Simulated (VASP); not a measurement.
# NbB2 (P6/mmm) in VASP: notebook, part 2 of 2

VASP 6.6.1. The steps go on from the part before.

## 3. Single point, RPBE

File run.py:

```python
from ase import Atoms
from ase.calculators.vasp import Vasp
from ase.dft.bandgap import bandgap

atoms = Atoms(
    ['Nb', 'B', 'B'],
    cell=[[3.086, 0.0, 0.0], [-1.543, 2.6725543961, 0.0], [0.0, 0.0, 3.306]],
    scaled_positions=[[0.0, 0.0, 0.0], [0.6666666667, 0.3333333333, 0.5], [0.3333333333, 0.6666666667, 0.5]],
    pbc=True,
)
calc = Vasp(
    directory='calc',
    xc='rpbe',
    pp='PBE',
    setups='minimal',
    prec='Accurate',
    encut=500,
    ediff=1e-06,
    ismear=0,
    sigma=0.1,
    lreal=False,
    lasph=True,
    nelm=60,
    algo='Normal',
    isif=2,
    lwave=False,
    lcharg=False,
    kpts=[10, 10, 8],
    gamma=True,
)
atoms.calc = calc

print('energy (eV):', atoms.get_potential_energy())
print('free energy (eV):', atoms.get_potential_energy(force_consistent=True))
print('forces (eV/A):')
print(atoms.get_forces())
print('stress (eV/A^3, Voigt):', atoms.get_stress())
print('Fermi level (eV):', calc.get_fermi_level())
gap, top, bottom = bandgap(calc)
print('band gap (eV):', gap, 'from (spin, k, band)', top, 'to', bottom)
```

Potentials or basis: VASP PAW PBE potentials, release 64 (Nb_pv, B).

On the command line:

```console
$ python run.py
```

The program printed:

```text
energy (eV): -24.35784456
free energy (eV): -24.36133874
forces (eV/A):
[[ 0.  0.  0.]
 [ 0.  0. -0.]
 [-0. -0.  0.]]
stress (eV/A^3, Voigt): [-0.08647645 -0.08647645 -0.08098221 -0.         -0.         -0.        ]
Fermi level (eV): 8.70792878
band gap (eV): 0.0 from (spin, k, band) (None, None, None) to (None, None, None)
```

OUTCAR:

```text
ENCUT = 500.000000
   EDIFF = 1.00e-06
   GGA = RP
   PREC = Accurate
   ISIF = 2
   ISMEAR = 0
   NELM = 60
   LASPH = .TRUE.
   LREAL = .FALSE.

 ion  position               nearest neighbor table
   1  0.000  0.000  0.000-   2 2.43   3 2.43   2 2.43   3 2.43   2 2.43   2 2.43   3 2.43   3 2.43
                             2 2.43   2 2.43   3 2.43   3 2.43
   2  0.667  0.333  0.500-   3 1.78   3 1.78   3 1.78   1 2.43   1 2.43   1 2.43   1 2.43   1 2.43
                             1 2.43
   3  0.333  0.667  0.500-   2 1.78   2 1.78   2 1.78   1 2.43   1 2.43   1 2.43   1 2.43   1 2.43
                             1 2.43

  LATTYP: Found a hexagonal cell.
 ALAT       =     3.0860000000
 C/A-ratio  =     1.0712896954

  Lattice vectors:

 A1 = (   3.0860000000,   0.0000000000,   0.0000000000)
 A2 = (  -1.5430000000,   2.6725543961,   0.0000000000)
 A3 = (   0.0000000000,   0.0000000000,   3.3060000000)

Analysis of symmetry for initial positions (statically):
=====================================================================
 Subroutine PRICEL returns:
 Original cell was already a primitive cell.

 Routine SETGRP: Setting up the symmetry group for a
 hexagonal supercell.

[... 212 lines left out ...]
      8       5.5654      2.00000
      9       9.9651      0.00000
     10       9.9651      0.00000
     11      11.8788      0.00000
     12      11.8788      0.00000
[... 571 lines left out ...]
 k-point    40 :       0.3000    0.2000    0.2500
  band No.  band energies     occupation
      1     -23.4254      2.00000
      2     -23.3147      2.00000
      3     -23.0937      2.00000
      4      -2.3579      2.00000
      5       0.0052      2.00000
      6       1.8724      2.00000
      7       4.1642      2.00000
      8       4.8113      2.00000
      9       9.0956      0.00000
     10      11.3976      0.00000
     11      11.5071      0.00000
     12      13.6628      0.00000

 [... further k-points ...]

------------------------ aborting loop because EDIFF is reached ----------------------------------------

  FORCE on cell =-STRESS in cart. coord.  units (eV):
  Direction    XX          YY          ZZ          XY          YZ          ZX
  --------------------------------------------------------------------------------------
  -------------------------------------------------------------------------------------
  Total        2.3578869      2.3578869      2.2080796     -0.0000000      0.0000000      0.0000000
  in kB      138.5505437    138.5505437    129.7477970     -0.0000000      0.0000000      0.0000000
  external PRESSURE =     135.6162948 kB  Pullay stress =       0.0000000 kB

 VOLUME and BASIS-vectors are now :
 -----------------------------------------------------------------------------
  energy-cutoff  :      500.00
  volume of cell :       27.27
      direct lattice vectors                 reciprocal lattice vectors
     3.086000000  0.000000000  0.000000000     0.324044070  0.187086931  0.000000000
    -1.543000000  2.672554396  0.000000000     0.000000000  0.374173862  0.000000000
     0.000000000  0.000000000  3.306000000     0.000000000  0.000000000  0.302480339

 POSITION                                       TOTAL-FORCE (eV/Angst)
 -----------------------------------------------------------------------------------
      0.00000      0.00000      0.00000         0.000000      0.000000      0.000000
      1.54300      0.89085      1.65300         0.000000      0.000000     -0.000000
     -0.00000      1.78170      1.65300        -0.000000     -0.000000      0.000000
 -----------------------------------------------------------------------------------
    total drift:                               -0.000000      0.000000      0.000000

  FREE ENERGIE OF THE ION-ELECTRON SYSTEM (eV)
  ---------------------------------------------------
  free  energy   TOTEN  =       -24.3613387407 eV

  energy  without entropy=      -24.3543503805  energy(sigma->0) =      -24.35784456
```

INCAR:

```text
ENCUT = 500.000000
SIGMA = 0.100000
EDIFF = 1.00e-06
ALGO = Normal
GGA = RP
PREC = Accurate
ISIF = 2
ISMEAR = 0
NELM = 60
LASPH = .TRUE.
LCHARG = .FALSE.
LWAVE = .FALSE.
LREAL = .FALSE.
```

What came out:

- Free energy: -24.3613 eV
- Pressure: 13.6 GPa
- Band gap on the k mesh: none (metal or under the smearing width)

Stress tensor (GPa, compression positive):
```
13.86  0.00  0.00
 0.00 13.86  0.00
 0.00  0.00 12.97
```

Caveat: the PAW data sets were made with another functional, which shifts forces and pressure a little.

## 4. Single point, LDA

File INCAR:

```
PREC = Accurate
ENCUT = 520
EDIFF = 1E-7
ISMEAR = 0
SIGMA = 0.05
LREAL = False
LASPH = True
NELM = 80
ALGO = Normal
ISIF = 2
LWAVE = False
LCHARG = False
NBANDS = 16
```

File KPOINTS:

```
Automatic mesh
0
Gamma
  10 10 8
```

File POSCAR:

```
NbB2
3.086
    1.000000000000      0.000000000000      0.000000000000
   -0.500000000000      0.866025403791      0.000000000000
    0.000000000000      0.000000000000      1.071289695399
Nb B
1 2
Direct
    0.0000000000      0.0000000000      0.0000000000
    0.6666666667      0.3333333333      0.5000000000
    0.3333333333      0.6666666667      0.5000000000
```

Potentials or basis: VASP PAW LDA potentials, release 54 (Nb_sv, B).

On the command line:

```console
$ cat potpaw_LDA.54/Nb_sv/POTCAR potpaw_LDA.54/B/POTCAR > POTCAR
$ mpirun -np 1 vasp_std > vasp.out
```

It converged, with:

```
Free energy            : -28.5446 eV
Pressure               : -5.0 GPa
Band gap on the k mesh : none (metal or under the smearing width)
```

Stress tensor (GPa, compression positive):
```
-4.51  0.00  0.00
 0.00 -4.51  0.00
 0.00  0.00 -5.99
```

Levels at points of the mesh, in eV from the Fermi level:
| k point | band 7 | band 8 | band 9 | band 10 | band 11 | band 12 |
| --- | --- | --- | --- | --- | --- | --- |
| (0.00, 0.00, 0.00) | -4.29 | -4.28 | -3.09 | 1.32 | 1.32 | 3.19 |
| (0.50, 0.00, 0.00) | -5.21 | -4.44 | -4.19 | 0.38 | 1.80 | 2.67 |
| (0.00, 0.00, 0.50) | -1.92 | -1.92 | -1.71 | -1.71 | -1.13 | -1.13 |
| (0.50, 0.00, 0.50) | -6.23 | -5.79 | -3.30 | 2.20 | 3.05 | 3.77 |

## 5. Single point, LDA

File run.py:

```python
from ase.calculators.vasp import Vasp
from ase.dft.bandgap import bandgap
from ase.io import read

atoms = read('NbB2.cif', primitive_cell=True, subtrans_included=False)
calc = Vasp(
    directory='calc',
    xc='lda',
    pp='LDA',
    setups='recommended',
    pp_version='54',
    prec='Accurate',
    encut=520,
    ediff=1e-06,
    ismear=0,
    sigma=0.05,
    lreal=False,
    lasph=True,
    nelm=100,
    algo='Fast',
    isif=2,
    lwave=False,
    lcharg=False,
    kpts=[10, 10, 8],
    gamma=True,
    nbands=16,
)
atoms.calc = calc

print('energy (eV):', atoms.get_potential_energy())
print('free energy (eV):', atoms.get_potential_energy(force_consistent=True))
print('forces (eV/A):')
print(atoms.get_forces())
print('stress (eV/A^3, Voigt):', atoms.get_stress())
print('Fermi level (eV):', calc.get_fermi_level())
gap, top, bottom = bandgap(calc)
print('band gap (eV):', gap, 'from (spin, k, band)', top, 'to', bottom)
```

File NbB2.cif:

```cif
data_NbB2
_cell_length_a 3.08600000
_cell_length_b 3.08600000
_cell_length_c 3.30600000
_cell_angle_alpha 90.00000000
_cell_angle_beta 90.00000000
_cell_angle_gamma 120.00000000
_space_group_name_H-M_alt 'P6/mmm'
_space_group_name_Hall '-P 6 2'
_space_group_IT_number 191
loop_
_space_group_symop_operation_xyz
'x,y,z'
'-x,-y,-z'
'x-y,x,z'
'-x+y,-x,-z'
'-y,x-y,z'
'y,-x+y,-z'
'-x,-y,z'
'x,y,-z'
'-x+y,-x,z'
'x-y,x,-z'
'y,-x+y,z'
'-y,x-y,-z'
'-y,-x,-z'
'y,x,z'
'-x,-x+y,-z'
'x,x-y,z'
'-x+y,y,-z'
'x-y,-y,z'
'y,x,-z'
'-y,-x,z'
'x,x-y,-z'
'-x,-x+y,z'
'x-y,-y,-z'
'-x+y,y,z'
loop_
_atom_site_label
_atom_site_type_symbol
_atom_site_symmetry_multiplicity
_atom_site_Wyckoff_symbol
_atom_site_fract_x
_atom_site_fract_y
_atom_site_fract_z
_atom_site_occupancy
Nb1 Nb 1 a 0.0000000000 0.0000000000 0.0000000000 1
B1 B 2 d 0.6666666667 0.3333333333 0.5000000000 1
```

Potentials or basis: VASP PAW LDA potentials, release 54 (Nb_sv, B).

On the command line:

```console
$ python run.py
```

The program printed:

```text
energy (eV): -28.543261
free energy (eV): -28.54462405
forces (eV/A):
[[ 0.  0.  0.]
 [-0. -0. -0.]
 [ 0.  0.  0.]]
stress (eV/A^3, Voigt): [0.02819635 0.02819635 0.03747241 0.         0.         0.        ]
Fermi level (eV): 12.63002248
band gap (eV): 0.0 from (spin, k, band) (None, None, None) to (None, None, None)
```

OUTCAR:

```text
ENCUT = 520.000000
   EDIFF = 1.00e-06
   PREC = Accurate
   ISIF = 2
   ISMEAR = 0
[... 1017 lines left out ...]
      0.00000      0.00000      0.00000         0.000000      0.000000      0.000000
      1.54300      0.89085      1.65300        -0.000000     -0.000000     -0.000000
     -0.00000      1.78170      1.65300         0.000000      0.000000      0.000000
 -----------------------------------------------------------------------------------
    total drift:                               -0.000000      0.000000     -0.000000

  FREE ENERGIE OF THE ION-ELECTRON SYSTEM (eV)
  ---------------------------------------------------
  free  energy   TOTEN  =       -28.5446240527 eV

  energy  without entropy=      -28.5418979501  energy(sigma->0) =      -28.54326100
```

INCAR:

```text
ENCUT = 520.000000
SIGMA = 0.050000
EDIFF = 1.00e-06
ALGO = Fast
PREC = Accurate
ISIF = 2
ISMEAR = 0
NBANDS = 16
NELM = 100
LASPH = .TRUE.
LCHARG = .FALSE.
LWAVE = .FALSE.
LREAL = .FALSE.
```

Results:

* Free energy: -28.5446 eV
* Pressure: -5.0 GPa
* Band gap on the k mesh: none (metal or under the smearing width)

Levels at points of the mesh, in eV from the Fermi level:
```tsv
k point	band 6	band 7	band 8	band 9	band 10	band 11	band 12	band 13
(0.00, 0.00, 0.00)	-4.29	-4.29	-4.28	-3.09	1.32	1.32	3.19	3.19
(0.50, 0.00, 0.00)	-9.62	-5.21	-4.44	-4.19	0.38	1.80	2.67	3.28
(0.00, 0.00, 0.50)	-8.55	-1.92	-1.92	-1.71	-1.71	-1.13	-1.13	0.66
(0.50, 0.00, 0.50)	-8.05	-6.23	-5.79	-3.30	2.20	3.05	3.77	5.14
```
